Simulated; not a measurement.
Relax this structure to zero stress and force, keeping its symmetry:

```
Ti H
1.0
     4.24644    0.00000    0.00000
     0.00000    4.24644    0.00000
     0.00000    0.00000    4.50231
Ti H
4 5
Direct
  0.74354 0.25646 0.75443
  0.25646 0.74354 0.75443
  0.25646 0.25646 0.24557
  0.74354 0.74354 0.24557
  0.50000 0.00000 0.50000
  0.50000 0.00000 0.00000
  0.00000 0.50000 0.50000
  0.00000 0.50000 0.00000
  0.00000 0.00000 0.50000
```

Method: DFT PBE, scalar-relativistic, plane waves, PAW.

Plane waves to 420 eV, a k mesh through Γ of 8×8×8 on the computed 9-atom cell and Gaussian smearing (0.10 eV); no spin polarisation.

Task: What does it relax to?

Result: The volume rises by 0.07 Å³/atom to 9.09 Å³/atom, and the energy falls by 0.8 meV/atom. Final structure:
```cif
data_structure
_symmetry_space_group_name_H-M 'P 1'
_symmetry_Int_Tables_number 1
_cell_length_a 4.2313
_cell_length_b 4.2313
_cell_length_c 4.5693
_cell_angle_alpha 90.000
_cell_angle_beta 90.000
_cell_angle_gamma 90.000
_cell_volume 81.81
loop_
_atom_site_label
_atom_site_type_symbol
_atom_site_fract_x
_atom_site_fract_y
_atom_site_fract_z
_atom_site_occupancy
Ti1 Ti 0.74373 0.25627 0.75370 1
Ti2 Ti 0.25627 0.74373 0.75370 1
Ti3 Ti 0.25627 0.25627 0.24630 1
Ti4 Ti 0.74373 0.74373 0.24630 1
H1 H 0.50000 0.00000 0.50000 1
H2 H 0.50000 0.00000 0.00000 1
H3 H 0.00000 0.50000 0.50000 1
H4 H 0.00000 0.50000 0.00000 1
H5 H 0.00000 0.00000 0.50000 1
```

Cost: 1 run of about 1.5 core-minutes, on Arm Neoverse V2 (shared hosts).